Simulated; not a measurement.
# Notes on AgSbTe$_{2}$

```
CELL_PARAMETERS angstrom
2.11804 1.22285 6.91761
-2.11804 1.22285 6.91761
0.00000 -2.44570 6.91761
ATOMIC_POSITIONS crystal
Te 0.24998 0.24998 0.24998
Te 0.75002 0.75002 0.75002
Ag 0.50000 0.50000 0.50000
Sb 0.00000 0.00000 0.00000
```

Level: PBEsol, spin-orbit coupling; 420 eV; 6×6×6 Γ-centred mesh; fermi-dirac occupations (width 0.1 eV); the program, fixed geometry.

The state carries no moments; the state need not be the lowest.

Q: What is the formation energy?

A: -0.04 eV an atom against the elements' usual phases (free molecules for gases, crystals otherwise, with no correction for O₂ or N₂), too near zero to call. Relaxing would lower it.

Q: How is the charge shared?

A: Bader charges in e: Ag +0.08, Sb +0.52, Te -0.30. In the mean Sb gives up most and Te takes most.

Q: What does the stress say?

A: The pressure is 1.4 GPa (compression positive), so with the atoms held at these fractions the cell would first expand; the forces are large, so a full relaxation may end otherwise.

Q: Is there a gap?

A: It is a metal, with about 1.3 states/eV a cell as the mean within 0.25 eV of the Fermi level, mostly Te p (45 %) and Sb p (24 %).

Q: Which atom feels the largest force, and which way?

A: The largest is on Te1 (and as large on other atoms): 0.83 eV/Å, components (0.00, 0.00, -0.83). It makes 55° with the line to a nearest neighbour, Ag3 at 3.00 Å.

Origin: a database entry at a rescaled volume.

The run behind this (4 atoms in its input) needed 79 s (wall time) on 2 threads (processor not recorded). The program was a development build.
